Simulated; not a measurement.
**AlAs: Se on an As site**

These are results of an electronic-structure code, DFT PBE, scalar-relativistic, plane waves, PAW, not measurements. Settings: 420 eV cutoff, 2×2×2 k-mesh, Gaussian smearing of 0.01 eV, collinear spin in charge 0 alone.

Host crystal, relaxed:

```yaml
crystal:
  lattice:
    - [4.04165, 0.00000, 0.00000]
    - [-2.02083, 3.50017, 0.00000]
    - [0.00000, 0.00000, 6.64117]
  atoms:
    - { symbol: Al, position: [0.33333, 0.66667, 0.00070] }
    - { symbol: Al, position: [0.66667, 0.33333, 0.50070] }
    - { symbol: As, position: [0.33333, 0.66667, 0.37530] }
    - { symbol: As, position: [0.66667, 0.33333, 0.87530] }
```

Supercell of 48 atoms, rows in host cell vectors: 2 2 1; -2 0 1; 0 -2 1. Atoms relax at the host's cell, keeping the symmetry that the supercell leaves at the site. The cell is small, so energies carry finite-size errors of tenths of an eV. The host's Kohn–Sham gap is 1.70 eV. Atoms are taken from and returned to the elements' standard states. Charged cells are corrected for image charges with the computed static dielectric tensor (mean 11.5) and aligned with the host's potential at far atoms (alignment terms reach 0.12 eV). No band-filling term is added, and the Fermi level counts from the host's valence band top.

Starting moments were lost in some runs.

Defect: Se on an As site set at (0.333, 0.667, 0.375) of the host cell. Before relaxation its nearest neighbours are 3 Al at 2.48 Å, 1 Al at 2.49 Å.

```json
{"charge": "+1", "E_f at the valence band top (eV)": "-0.93", "over the neutral state (eV)": "-1.52", "moment (μB)": "0.00", "largest move (Å)": "0.10", "atoms near the site": "3 Al at 2.57 Å, 1 Al at 2.58 Å"}
{"charge": "0", "E_f at the valence band top (eV)": "0.59", "over the neutral state (eV)": "0.00", "moment (μB)": "0.00", "largest move (Å)": "0.10", "atoms near the site": "3 Al at 2.57 Å, 1 Al at 2.59 Å"}
{"charge": "-1", "E_f at the valence band top (eV)": "2.47", "over the neutral state (eV)": "1.88", "moment (μB)": "0.00", "largest move (Å)": "0.10", "atoms near the site": "3 Al at 2.57 Å, 1 Al at 2.58 Å"}
```

Among the charges computed the stable one is +1 at the valence band top, changing to 0 at 1.52 eV. In charge -1 the extra carrier would gain by moving to a band edge of the host, so it isn't bound in the gap. In charge 0, -1 the cell has partly filled bands: a level of the defect may be part filled, the carrier may sit in the host's bands, or levels may cross between the k points, so transitions that involve it are doubtful.

Cost: 4 runs of about 29 core-minutes in all, on Arm Neoverse V1 (shared hosts).